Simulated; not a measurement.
BaO:

```xyz
4
Lattice="3.8186 0.0000 0.0000 -1.9093 3.3070 0.0000 0.0000 0.0000 6.6542" Properties=species:S:1:pos:R:3 pbc="T T T"
Ba    1.9093    1.1023    4.9906
Ba    0.0000    2.2047    1.6635
O     0.0000    0.0000    0.0000
O     0.0000    0.0000    3.3271
```

The cell comes from a database or a generator and needn't be the stable form of this composition.

Base run:

| Item | Value |
| --- | --- |
| Program | unnamed code |
| Functional | r2SCAN |
| Potentials or basis | all-electron LAPW, scalar-relativistic |
| Cutoff | 180 eV (chosen from the basis error) |
| Basis error allowed | 0.002 eV/atom |
| k mesh | 8 × 8 × 4 |
| Occupations | fermi-dirac, width 0.05 eV |
| Spin | no spin polarisation |

Its results: band gap on the k mesh 2.88 eV, indirect (least direct gap 2.92 eV); pressure -1.6 GPa.

Question: The run is repeated on the same cell with these changes: functional from r2SCAN to LDA. What comes out?

Answer: Band gap on the k mesh 2.40 eV, indirect (least direct gap 2.44 eV); pressure -6.1 GPa.

r2SCAN gives the wider gap, since meta-GGAs in the generalised Kohn-Sham scheme recover part of the derivative discontinuity.

Caveats: spin-orbit coupling is left out, which moves the levels of the heavy elements.

Wall-clock times with 4 atoms in the input: LDA band structure, 17 s; r2SCAN band structure, 19 s. They ran on 2 threads of Arm Neoverse V1. The times give a sense of scale, and aren't a controlled comparison. The hosts were shared with other jobs. The program was a development build.
